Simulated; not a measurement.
# ZrS₂: ideal shear of a crystal plane

Computed with DFT PBEsol, scalar-relativistic, plane waves, PAW. The runs took a 420 eV cutoff, a Γ-centred 8×8×3 mesh and Gaussian smearing (0.05 eV). No spin polarisation. Energies are free energies at this smearing, counted from the undisturbed cell; pressure is positive in compression.

Reference structure (as given, not relaxed at this level; it stands at -0.4 GPa):

```
Zr S
1.0
    -3.63000    0.00000    0.00000
    -1.81500   -3.14367    0.00000
     0.00000    0.00000   11.70000
Zr S
2 4
Direct
  0.00000 0.00000 0.75000
  0.00000 0.00000 0.25000
  0.33333 0.33333 0.87460
  0.33333 0.33333 0.37460
  0.66667 0.66667 0.12540
  0.66667 0.66667 0.62540
```

The cell holds layers and no dispersion correction was added, so their binding is poorly described.

The cut lies on the cell's a–b face, a (0 0 1) plane (indices in the standard cell, whose axes needn't be the Cartesian ones shown) of area 11.41 Å², between layers 2.93 Å apart. Vector c is tilted by f times 1·a + 1·b (length 6.287 Å) with the atoms' Cartesian places fixed: one unrelaxed fault a cell. The traction is dγ/du, the slope of γ against the slip u in Å.

| f | γ (mJ/m²) | traction (GPa) |
| --- | --- | --- |
| 0.0000 | 0 | 0.0 |
| 0.0833 | 13 | 0.4 |
| 0.1667 | 35 | 0.3 |
| 0.2500 | 43 | 0.0 |
| 0.3333 | 40 | 0.0 |
| 0.4167 | 51 | 0.5 |
| 0.5000 | 88 | 0.9 |
| 0.5833 | 137 | 0.8 |
| 0.6667 | 160 | 0.0 |
| 0.7500 | 134 | -0.9 |
| 0.8333 | 73 | -1.2 |
| 0.9167 | 19 | -0.7 |

Problem. Read off the first barrier and the stress needed to climb it, and compare with Frenkel's sinusoid.

Solution. The first sampled maximum lies at f = 0.250, a slip of 1.57 Å, with γ ≈ 43 mJ/m², which stands in for the unstable fault energy γ_us, and the steepest sampled slope before it is 0.4 GPa. A sinusoid γ = γ_us sin²(πu/λ) with its maximum there has λ = 3.14 Å and a largest slope πγ_us/λ = 0.4 GPa (1 mJ/m² per Å = 0.01 GPa).

Problem. Is there a metastable fault on this line?

Solution. The samples dip to a local minimum of 40 mJ/m² at f = 0.333. If it survives relaxation and slip across the line, it is a planar fault that lets a dislocation split into partials, more widely the lower its energy (an antiphase boundary, where the slip puts unlike atoms in each other's places).

The cut is rigid; relaxing the faces lowers these energies and usually the stresses.

Cost: 12 runs of about 3.1 core-minutes in all, on Arm Neoverse V1 (shared hosts).